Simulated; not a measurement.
Space group Cmcm (No. 63). a = 4.816 Å, b = 11.381 Å, c = 4.048 Å, α = 90.00°, β = 90.00°, γ = 90.00°
```csv
atom,site,symmetry,x,y,z
Sr,4c,m2m,0.0000,0.3607,0.2500
Si,4c,m2m,0.0000,0.0640,0.2500
```

Equation of state of this SrSi structure (not necessarily the ground state), with shape and atoms relaxed at each volume where symmetry leaves them free. It has no gap at any of these volumes. All numbers below come from an electronic-structure code, DFT PBE, scalar-relativistic, plane waves, PAW.

Cutoff 420 eV; k points 10×10×10 on the computed 4-atom cell (Γ-centred); Gaussian smearing, width 0.10 eV; no spin polarisation.

```
V (Å³/atom) E − E(largest V) (meV/atom) P (GPa)
     24.402                        37.41     7.35
     25.234                         5.38     5.06
     26.066                       -15.64     3.10
     26.898                       -27.26     1.43
     27.730                       -30.88     0.01
     28.562                       -27.73    -1.18
     29.394                       -18.92    -2.18
     30.503                         0.00    -3.24
```

Fit a third-order Birch–Murnaghan equation to E(V).

V0 = 27.74 Å³/atom, B0 = 43 GPa, B0' = 4.6.

Wall-clock times with 4 atoms in the input, where recorded: PBE fixed-volume relaxation (7 runs), 84 s to 1.7 min each; PBE cell relaxation, 1.9 min. They ran on one thread (processor not recorded). Each time covers all that its run computed. The program was a development build.
